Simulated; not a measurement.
A run of the program:

File input.yaml:

```yaml
crystal:
  lattice:
    - [1.9537496344, 1.1279978773, 6.383653157]
    - [-1.9537496344, 1.1279978773, 6.383653157]
    - [0.0, -2.2559957547, 6.383653157]
  atoms:
    - { symbol: Se, position: [0.62452694, 0.62452694, 0.62452694] }
    - { symbol: Zn, position: [0.49637739, 0.49637739, 0.49637739] }
    - { symbol: Zn, position: [0.00374386, 0.00374386, 0.00374386] }
    - { symbol: S, position: [0.12535081, 0.12535081, 0.12535081] }
hamiltonian:
  xc: pbesol
  pseudopotentials: { kind: paw }
kpoints:
  mp_grid: { grid: [8, 8, 8] }
  band_path:
    path:
      - [[0.0, 0.0, 0.0], [0.5, 0.0, 0.0], [0.5, 0.1874821616, -0.1874821616]]
      - [[0.8125178384, 0.5, 0.1874821616], [0.5, 0.5, 0.5], [0.0, 0.0, 0.0], [0.3437410808, 0.0, -0.3437410808]]
      - [[0.6562589192, 0.3437410808, 0.0], [0.5, 0.5, 0.0], [0.6562589192, 0.6562589192, 0.1874821616], [0.5, 0.5, 0.5]]
      - [[0.5, 0.0, 0.0], [0.8125178384, 0.3437410808, 0.3437410808]]
    npoints: 14
scf:
  occupations: { method: fermi_dirac, width: 0.05 }
  n_extra_bands: 10
output:
  forces: true
  stress: true
  eigenvalues: true
  fatbands: true
```

Potentials or basis: built-in PAW.

The run is started by

```bash
$ dft run input.yaml --threads 2 --pin off --max-ram 5632MiB --backend cpu --events-out ev --progress --plain --runs-dir out
```

Hardware: 2 threads of Arm Neoverse V1, on a shared host.

Estimate the wall time of this run.

Wall time 28 s on 2 threads of Arm Neoverse V1, with other jobs on the host, peak memory 0.46 GiB. Counts: scf iterations 8, plane waves 1701, k points 65, bands 33.
